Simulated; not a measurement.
**How much do the gradients of K3LuSi2O7 depend on the method?**

Cell: an entry of the Crystallography Open Database (COD) whose atoms were relaxed with PBE, the cell held.

Space group P6_3/mmc (No. 194); a = 5.7116, c = 13.8883 Å, γ = 120.00°.

| site | Wyckoff | site symmetry | x | y | z |
| --- | --- | --- | --- | --- | --- |
| K1 | 2b | -6m2 | 0.0000 | 0.0000 | 0.2500 |
| K3 | 4f | 3m. | 0.3333 | 0.6667 | 0.0926 |
| Lu | 2a | -3m. | 0.0000 | 0.0000 | 0.0000 |
| Si | 4f | 3m. | 0.6667 | 0.3333 | 0.1313 |
| O13 | 12k | .m. | 0.3539 | 0.1769 | 0.0955 |
| O25 | 2d | -6m2 | 0.6667 | 0.3333 | 0.2500 |

One atom of each set is listed.

First run. Level of theory: DFT, PBE, plane waves and PAW, scalar-relativistic, 420 eV cutoff, Γ-centred 5×5×2 k-points, Fermi–Dirac smearing 0.02 eV.

```tsv
site	V_zz (10²¹ V/m²)	η
K1	-3.95	0.00
K3	4.17	0.00
Lu	-3.28	0.00
Si	2.49	0.00
O13	4.65	0.05
O25	8.88	0.00
```

Second run. The same atoms and settings, except that spin–orbit coupling is included (fully relativistic PAW files).

(1) What does the second run give?

## Answers

(1) 

```tsv
site	V_zz	η	change of V_zz
K1	-3.95	0.00	0.00
K3	4.17	0.00	0.00
Lu	-3.24	0.00	+0.04
Si	2.49	0.00	0.00
O13	4.67	0.05	+0.02
O25	8.88	0.00	0.00
```

The largest change of V_zz is on Lu, from -3.28 to -3.24. In per cent, |V_zz| changes by 0 on K, -1 on Lu, 0 on Si, 0 on O (all sites that start above 0.5).

At this cell the principal stresses reach 5 GPa in size with PBE, which can matter for small gradients.

Of two timed runs behind this (inputs of 26 atoms), the shorter took 3.1 min of wall time and the longer 13 min, on one thread of Arm Neoverse V2. Launch command: `dft run input.yaml --threads 1 --pin off --max-ram 3072MiB --backend cpu --events-out ev --progress --plain --runs-dir out`. The hosts were shared, so the times are rough. The program was a development build.
